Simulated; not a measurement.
Mg3ZnO4 (R-3m) from a database of computed structures: a relaxation of cell and atoms in a plane-wave code (r2SCAN). The starting cell comes from a relaxation with PBE.

Input file:
```yaml
crystal:
  lattice:
    - [1.5121934242, 0.8730652805, 9.8548350135]
    - [-1.5121934242, 0.8730652805, 9.8548350135]
    - [0.0, -1.7461305611, 9.8548350135]
  atoms:
    - { symbol: Mg, position: [0.7503591948, 0.7503591948, 0.7503591948] }
    - { symbol: Mg, position: [0.5, 0.5, 0.5] }
    - { symbol: Mg, position: [0.2496408052, 0.2496408052, 0.2496408052] }
    - { symbol: Zn, position: [0.0, 0.0, 0.0] }
    - { symbol: O, position: [0.8747879956, 0.8747879956, 0.8747879956] }
    - { symbol: O, position: [0.6234541336, 0.6234541336, 0.6234541336] }
    - { symbol: O, position: [0.3765458664, 0.3765458664, 0.3765458664] }
    - { symbol: O, position: [0.1252120044, 0.1252120044, 0.1252120044] }
kpoints:
  mp_grid: { grid: [8, 8, 8] }
hamiltonian:
  xc: r2scan
scf:
  occupations: { method: fermi_dirac, width: 0.02 }
relax:
  f_tol: 0.005
  cell: {}
```

Run as `dft run input.yaml --threads 4 --pin off --max-ram 6451MiB --backend cpu --events-out ev --progress --plain --runs-dir out`. Wall time 60 s on 4 threads of AMD EPYC (Zen 3) (shared host), load about 0.9 per core; peak host memory 0.74 GiB.

Abridged output:
```
Functional definition: r2SCAN
Crystal: 8 atoms, lattice volume = 78.065 Å³
Basis set: ecut = 500 eV, 2027 PW (Γ), FFT grids on a1−a3, a2−a3, a3
Bands: 41, of which v1, the nominal top of the filled ones, is band 33 counted from 1 (32 counted from 0)
Symmetry: 12 space group operations
Space group: R-3m (ITA 166)
k-points: 65 of 512
SCF 1 converged in 8 iterations: F = -11389.669943 eV  dr2 = 2.98e-8
relax step 1: F+E_penalty+E_count = -11389.66994301 eV  max|allowed force component| = 1.282e-1 eV/Å  Δτ_max = 0.0000 Å  P = -6.005 GPa  Ω = 78.065 Å³
SCF 2 converged in 6 iterations: F = -11389.713393 eV  dr2 = 4.07e-7
relax step 2: F+E_penalty+E_count = -11389.71339346 eV  max|allowed force component| = 2.292e-2 eV/Å  Δτ_max = 0.0079 Å  P = -3.056 GPa  Ω = 76.598 Å³
SCF 3 converged in 6 iterations: F = -11389.727567 eV  dr2 = 5.24e-7
relax step 3: F+E_penalty+E_count = -11389.72756678 eV  max|allowed force component| = 3.333e-2 eV/Å  Δτ_max = 0.0050 Å  P = +0.251 GPa  Ω = 75.084 Å³
SCF 4 converged in 4 iterations: F = -11389.727758 eV  dr2 = 3.15e-7
relax step 4: F+E_penalty+E_count = -11389.72775816 eV  max|allowed force component| = 1.100e-2 eV/Å  Δτ_max = 0.0032 Å  P = +0.018 GPa  Ω = 75.191 Å³
SCF 5 converged in 4 iterations: F = -11389.727785 eV  dr2 = 1.12e-8
relax step 5: F+E_penalty+E_count = -11389.72778503 eV  max|allowed force component| = 2.843e-4 eV/Å  Δτ_max = 0.0008 Å  P = +0.000 GPa  Ω = 75.197 Å³
SCF 6 converged in 6 iterations: F = -11389.726102 eV  dr2 = 2.52e-11
relax step 6: F+E_penalty+E_count = -11389.72610204 eV  max|allowed force component| = 1.400e-4 eV/Å  Δτ_max = 0.0000 Å  P = +0.017 GPa  Ω = 75.197 Å³  (SCF on a basis re-selected at this cell)
SCF converged after 6 iterations
Free energy (F): -11389.726102 eV
Fermi energy:    10.528832 eV
--- Stress (GPa, compression-positive) ---
        0.018032       0.000000       0.000000
        0.000000       0.018032       0.000000
        0.000000       0.000000       0.014811
  P = ⅓ Tr σ = 0.0170 GPa (0.170 kbar)
--- Relaxed structure (5 steps of the walk, 5 accepted, 1 SCFs on fresh bases) ---
  F+E_penalty+E_count = -11389.72610204 eV   max|allowed force component| = 1.400e-4 eV/Å
  cell:  # Å, volume = 75.1971 Å³
    - [1.493235, 0.862120, 9.735414]
    - [-1.493235, 0.862120, 9.735414]
    - [0.000000, -1.724239, 9.735414]
  atoms:
    - { symbol: Mg, position: [0.750313, 0.750313, 0.750313] }
    - { symbol: Mg, position: [0.500000, 0.500000, 0.500000] }
    - { symbol: Mg, position: [0.249687, 0.249687, 0.249687] }
    - { symbol: Zn, position: [0.000000, 0.000000, 0.000000] }
    - { symbol: O, position: [0.874820, 0.874820, 0.874820] }
    - { symbol: O, position: [0.623656, 0.623656, 0.623656] }
    - { symbol: O, position: [0.376344, 0.376344, 0.376344] }
    - { symbol: O, position: [0.125180, 0.125180, 0.125180] }
```

The walk took 5 steps, besides SCFs solved again on a fresh basis, and changed the volume by -3.7 %. The last SCF, on a fresh basis, lies 7.0 meV an atom below the first. At the end: space group R-3m (No. 166), trigonal; a = 2.986 Å, c = 29.206 Å in the conventional setting, 9.40 Å³ an atom. Mg has 6 O at 2.09–2.11 Å; Mg has 6 O at 2.11 Å; Zn has 6 O at 2.13 Å; O has 6 Mg at 2.11 Å; O has 3 Mg at 2.09 Å and 3 Zn at 2.13 Å.

No spin polarisation and no zero-point or thermal motion.
